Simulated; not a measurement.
# TiNi: equation of state

How stiff is TiNi, and at what volume does the pressure vanish? The cell is scaled evenly, atoms carried along, and solved with LAPW, PAW and all-electron datasets made for the crystal.

Program: an electronic-structure code. Level of theory: DFT r²SCAN, scalar-relativistic. These are calculated values, not measurements.

### 1 The structure to begin with

The structure is cubic, space group Pm-3m (No. 221). The conventional cell has a = 2.988 Å, b = 2.988 Å, c = 2.988 Å, α = 90.00°, β = 90.00°, γ = 90.00°. Ti (site symmetry m-3m) is surrounded by 8 Ni at 2.59 Å. Ni (site symmetry m-3m) has 8 Ti at 2.59 Å as nearest neighbours.

Coordinates:

```
Ti Ni
1.0
     2.98807    0.00000    0.00000
     0.00000    2.98807    0.00000
     0.00000    0.00000    2.98807
Ti Ni
1 1
Direct
  0.50000 0.50000 0.50000
  0.00000 0.00000 0.00000
```

The cell is one relaxed in the Materials Project, used as it stands.

Atoms are numbered in the order of the input: Ti1, Ni2.

### 2 Volume × 0.9405, LAPW

The input, input.yaml:

```yaml
crystal:
  lattice:
    - [2.9275869646, 0.0, 0.0]
    - [0.0, 2.9275869646, 0.0]
    - [0.0, 0.0, 2.9275869646]
  atoms:
    - { symbol: Ti, position: [0.5, 0.5, 0.5] }
    - { symbol: Ni, position: [0.0, 0.0, 0.0] }
kpoints:
  mp_grid: { grid: [14, 14, 14] }
scf:
  occupations: { method: fermi_dirac, width: 0.05 }
hamiltonian:
  xc: r2scan
  pseudopotentials: { kind: all_electron, lapw: { basis_error: 0.001 } }
output:
  forces: true
  stress: true
  eigenvalues: true
```

On the command line:

```
> dft run input.yaml --threads 1 --pin off --max-ram 2048MiB --backend cpu --events-out ev --progress --plain --runs-dir out
```

### 3 Volume × 0.9405, PAW

input.yaml, as its differences from that of step 2:

```diff
@@ -14,3 +14,3 @@
   xc: r2scan
-  pseudopotentials: { kind: all_electron, lapw: { basis_error: 0.001 } }
+  pseudopotentials: { kind: paw }
 output:
@@ -19 +19,2 @@
   eigenvalues: true
+  efg: { contact_densities: true }
```

### 4 Volume × 0.9405, crystal datasets

input.yaml, as its differences from that of step 3:

```diff
@@ -14,3 +14,3 @@
   xc: r2scan
-  pseudopotentials: { kind: paw }
+  pseudopotentials: { kind: all_electron, datasets: crystal }
 output:
```

### 5 Volume × 0.97, LAPW

The input, input.yaml:

```yaml
crystal:
  lattice:
    - [2.9578815801, 0.0, 0.0]
    - [0.0, 2.9578815801, 0.0]
    - [0.0, 0.0, 2.9578815801]
  atoms:
    - { symbol: Ti, position: [0.5, 0.5, 0.5] }
    - { symbol: Ni, position: [0.0, 0.0, 0.0] }
kpoints:
  mp_grid: { grid: [14, 14, 14] }
scf:
  occupations: { method: fermi_dirac, width: 0.05 }
hamiltonian:
  xc: r2scan
  pseudopotentials: { kind: all_electron, lapw: { basis_error: 0.001 } }
output:
  forces: true
  stress: true
  eigenvalues: true
```

### 6 Volume × 0.97, PAW

input.yaml, as its differences from that of step 5:

```diff
@@ -14,3 +14,3 @@
   xc: r2scan
-  pseudopotentials: { kind: all_electron, lapw: { basis_error: 0.001 } }
+  pseudopotentials: { kind: paw }
 output:
@@ -19 +19,2 @@
   eigenvalues: true
+  efg: { contact_densities: true }
```

### 7 Volume × 1.03, LAPW

The input, input.yaml:

```yaml
crystal:
  lattice:
    - [3.0176528673, 0.0, 0.0]
    - [0.0, 3.0176528673, 0.0]
    - [0.0, 0.0, 3.0176528673]
  atoms:
    - { symbol: Ti, position: [0.5, 0.5, 0.5] }
    - { symbol: Ni, position: [0.0, 0.0, 0.0] }
kpoints:
  mp_grid: { grid: [14, 14, 14] }
scf:
  occupations: { method: fermi_dirac, width: 0.05 }
hamiltonian:
  xc: r2scan
  pseudopotentials: { kind: all_electron, lapw: { basis_error: 0.001 } }
output:
  forces: true
  stress: true
  eigenvalues: true
```

### 8 Volume × 1.03, PAW

input.yaml, as its differences from that of step 7:

```diff
@@ -14,3 +14,3 @@
   xc: r2scan
-  pseudopotentials: { kind: all_electron, lapw: { basis_error: 0.001 } }
+  pseudopotentials: { kind: paw }
 output:
@@ -19 +19,2 @@
   eigenvalues: true
+  efg: { contact_densities: true }
```

### 9 Volume × 1.06, LAPW

The input, input.yaml:

```yaml
crystal:
  lattice:
    - [3.0466705404, 0.0, 0.0]
    - [0.0, 3.0466705404, 0.0]
    - [0.0, 0.0, 3.0466705404]
  atoms:
    - { symbol: Ti, position: [0.5, 0.5, 0.5] }
    - { symbol: Ni, position: [0.0, 0.0, 0.0] }
kpoints:
  mp_grid: { grid: [14, 14, 14] }
scf:
  occupations: { method: fermi_dirac, width: 0.05 }
hamiltonian:
  xc: r2scan
  pseudopotentials: { kind: all_electron, lapw: { basis_error: 0.001 } }
output:
  forces: true
  stress: true
  eigenvalues: true
```

### 10 Volume × 1.06, PAW

input.yaml, as its differences from that of step 9:

```diff
@@ -14,3 +14,3 @@
   xc: r2scan
-  pseudopotentials: { kind: all_electron, lapw: { basis_error: 0.001 } }
+  pseudopotentials: { kind: paw }
 output:
@@ -19 +19,6 @@
   eigenvalues: true
+  efg: { contact_densities: true }
+  write_density: true
+  write_potential: true
+  elf: true
+  volumetric_format: npy
```

### 11 Volume × 1.06, crystal datasets

input.yaml, as its differences from that of step 10:

```diff
@@ -14,3 +14,3 @@
   xc: r2scan
-  pseudopotentials: { kind: paw }
+  pseudopotentials: { kind: all_electron, datasets: crystal }
 output:
@@ -20,5 +20 @@
   efg: { contact_densities: true }
-  write_density: true
-  write_potential: true
-  elf: true
-  volumetric_format: npy
```

(Steps that only read results are left out.)

Q: Predict the outcome of this session. Wanted: equilibrium volume; bulk modulus (for each run or level that gives them).

The runs gave:

| quantity | value |
| --- | --- |
| equilibrium volume (LAPW) | 13.347 Å³/atom |
| bulk modulus (LAPW) | 173 GPa |
| its pressure derivative (LAPW) | 4.2 |
| equilibrium volume (PAW) | 13.347 Å³/atom |
| bulk modulus (PAW) | 174 GPa |
| its pressure derivative (PAW) | 4.2 |

**Reading.** A third-order Birch-Murnaghan fit to the LAPW pressures puts zero pressure at 13.35 Å³/atom, less than 0.1 % from the given cell, with a bulk modulus of 173 GPa. PAW's volume lies less than 0.01 % and its modulus +0.2 % from LAPW's. No thermal or zero-point expansion is included. Spin polarisation is left out here, though a magnetic state may lie well lower.

Run times: 13 timed runs behind this (inputs of 2 atoms) took 5.6 to 24 s of wall time each (median 17 s), on one thread (processor not recorded). The program was a development build.
